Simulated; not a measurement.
Ba2NF (I4_1/amd) from a database of computed structures, relaxed with r2SCAN. Space group I4_1/amd (No. 141), tetragonal; conventional cell a = 5.679 Å, c = 11.487 Å, 23.16 Å³ an atom. Ba is surrounded by 3 N at 2.65–2.85 Å and 3 F at 2.85–3.10 Å; N is surrounded by 6 Ba at 2.65–2.85 Å; F is surrounded by 6 Ba at 2.85–3.10 Å.

3 runs of the program on this cell differ in the functional (and in the settings that go with it). Levels are in eV from each run's valence top; v1 is the last filled band, c1 the first empty one.

Run A, mean stress 0.0 GPa (compression positive):
```tsv
point	v5	v3	v1	c1	c2	c3
Γ	-0.49	-0.40	-0.05	1.16	1.81	3.55
X	-2.05	-1.90	-1.03	3.12	3.12	4.09
P	-2.00	-1.96	-1.10	3.07	3.07	4.12
N	-1.74	-0.79	-0.28	2.62	2.65	3.29
M	-0.83	-0.39	-0.04	1.41	1.41	2.11
S	-1.40	-0.84	-0.28	1.88	2.48	3.06
```

Run B, mean stress 0.0 GPa (compression positive):
```tsv
point	v5	v3	v1	c1	c2	c3
Γ	-0.47	-0.31	-0.06	0.54	1.31	2.89
X	-1.90	-1.77	-0.93	2.41	2.41	3.41
P	-1.85	-1.82	-1.00	2.36	2.36	3.40
N	-1.59	-0.70	-0.27	1.92	2.02	2.60
M	-0.73	-0.39	-0.07	0.82	0.82	1.46
S	-1.29	-0.73	-0.28	1.25	1.82	2.39
```

Run C, mean stress -0.1 GPa (compression positive):
```tsv
point	v5	v3	v1	c1	c2	c3
Γ	-0.50	-0.42	-0.05	1.84	2.48	4.27
X	-2.09	-1.94	-1.06	3.83	3.83	4.80
P	-2.04	-2.00	-1.13	3.78	3.78	4.85
N	-1.77	-0.82	-0.30	3.32	3.36	4.00
M	-0.84	-0.39	-0.04	2.10	2.10	2.81
S	-1.43	-0.86	-0.29	2.58	3.19	3.76
```

Problem. Match the runs to r2SCAN, HSE06, PBE0.

Solution. A is HSE06, B is r2SCAN, C is PBE0. In order of the gap: r2SCAN 0.54, HSE06 1.16, PBE0 1.84 eV.

Spin-unpolarised throughout; all numbers are computed.

The runs are scalar-relativistic, without spin-orbit coupling.

The program warns that its thresholds are loose for a hybrid's stress.

Wall-clock times with 8 atoms in the input: PBE band structure, 17 s; r2SCAN single point, 24 s; PBE relaxation, 52 s; r2SCAN relaxation, 2.1 min; HSE06 single point, 8.8 min; PBE0 single point, 9.1 min. They ran on 4 threads of Intel Xeon at 2.5 GHz (Skylake/Cascade Lake). Launch command: `dft run input.yaml --threads 4 --pin off --max-ram 5529MiB --backend cpu --events-out ev --progress --plain --runs-dir out`. The times give a sense of scale, and aren't a controlled comparison. The hosts were shared, and the program was a development build.
